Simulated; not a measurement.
## Two runs on AgO

The geometry is COD entry 7109246, unchecked; take it as a test cell.

First run: DFT, LDA, PAW with the program's default frozen-core files, scalar-relativistic.

Command: `dft run input.yaml --threads 1 --pin off --max-ram 2048MiB --backend cpu --events-out ev --progress --plain --runs-dir out` The run took 1.5 s on 1 thread of AMD EPYC 9R45 96-Core Processor (Zen 5), with other jobs on the host, peak memory 0.39 GiB.

```yaml
crystal:
  lattice:
    - [0.0, 2.408, 2.408]
    - [2.408, 0.0, 2.408]
    - [2.408, 2.408, 0.0]
  atoms:
    - { symbol: Ag, position: [0.0, 0.0, 0.0] }
    - { symbol: O, position: [0.75, 0.75, 0.75] }
kpoints:
  mp_grid: { grid: [9, 9, 9] }
  band_path:
    path:
      - [0.0, 0.0, 0.0]
      - [-0.5, -0.5, 0.0]
      - [-0.375, -0.375, 0.25]
      - [-0.375, 0.0, 0.375]
      - [0.0, 0.0, 0.0]
      - [0.0, 0.0, 0.5]
      - [-0.5, -0.25, 0.25]
      - [-0.5, -0.5, 0.0]
    npoints: 5
scf:
  occupations: { method: fermi_dirac, width: 0.02 }
hamiltonian:
  xc: lda
  pseudopotentials: { kind: paw }
output:
  forces: true
  stress: true
  eigenvalues: true
  efg: { contact_densities: true }
```

Result: converged; pressure 5.69 GPa; 7 SCF iterations.

The input is then changed:

```diff
@@ -21,5 +21,6 @@
     npoints: 5
 scf:
-  occupations: { method: fermi_dirac, width: 0.02 }
+  occupations: { method: gaussian, width: 0.001 }
+  mixing: { preconditioner: resta }
 hamiltonian:
   xc: lda
@@ -30,3 +31,7 @@
   eigenvalues: true
   efg: { contact_densities: true }
+  write_density: true
+  write_potential: true
+  elf: true
+  volumetric_format: npy
```

(1) What does the second run give?

Answers

(1) It converged; pressure 5.70 GPa; 7 SCF iterations.
